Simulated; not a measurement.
ZnS (Wurtzite-2H):

```
Zn S
1.0
     3.81100    0.00000    0.00000
    -1.90550    3.30042    0.00000
     0.00000    0.00000    6.23400
Zn S
2 2
Direct
  0.66667 0.33333 0.50000
  0.33333 0.66667 0.00000
  0.66667 0.33333 0.88500
  0.33333 0.66667 0.38500
```

| Quantity | Value |
| --- | --- |
| Program | unnamed code |
| Task | relaxation of cell and atoms |
| Functional | exchange-only PBE |
| Potentials or basis | built-in PAW |
| Cutoff | 420 eV (not typed: the program's choice for these potentials) |
| k mesh | 8 × 8 × 5 |
| Occupations | fermi-dirac, width 0.05 eV |
| Spin | no spin polarisation |

At the start: volume 19.60 Å³/atom.

Question: How do energy, volume and symmetry change on relaxing?

Answer: It ends after 8 steps and the volume is 23.62 Å³/atom (+20.5 %); space group P6_3mc (No. 186, to 0.05 Å).

The path:
```tsv
step	energy change (eV)	largest force (eV/Å)	volume (Å³)
1	0.0000	0.3657	78.41
2	-0.4466	0.2015	86.65
3	-0.5549	0.0839	92.43
4	-0.5633	0.0084	94.68
5	-0.5635	0.0025	94.44
6	-0.5683	0.0024	94.44
7	-0.5683	0.0004	94.48
8	-0.5683	0.0004	94.48
```

Final structure:
```
CELL_PARAMETERS angstrom
4.05081 0.00000 0.00000
-2.02541 3.50811 0.00000
0.00000 0.00000 6.64882
ATOMIC_POSITIONS crystal
Zn 0.66667 0.33333 0.50514
Zn 0.33333 0.66667 0.00514
S 0.66667 0.33333 0.87986
S 0.33333 0.66667 0.37986
```

Caveat: the volume moved by over 15 %; the plane-wave basis is chosen anew once the cell has moved, so the energies of steps on either side of that aren't comparable; the volume moved by +20 % from the deposited cell, more than functionals usually miss; the PAW data sets come from PBE, with cores solved anew for the run's functional, which leaves a small shift of forces and pressure.

The run behind this (4 atoms in its input) took 26 s of wall time on 2 threads of Arm Neoverse V1, with a peak memory of 0.37 GiB. Command: `dft run input.yaml --threads 2 --pin off --max-ram 5120MiB --backend cpu --events-out ev --progress --plain --runs-dir out`. The host was shared, so the time is rough. The program was a development build.
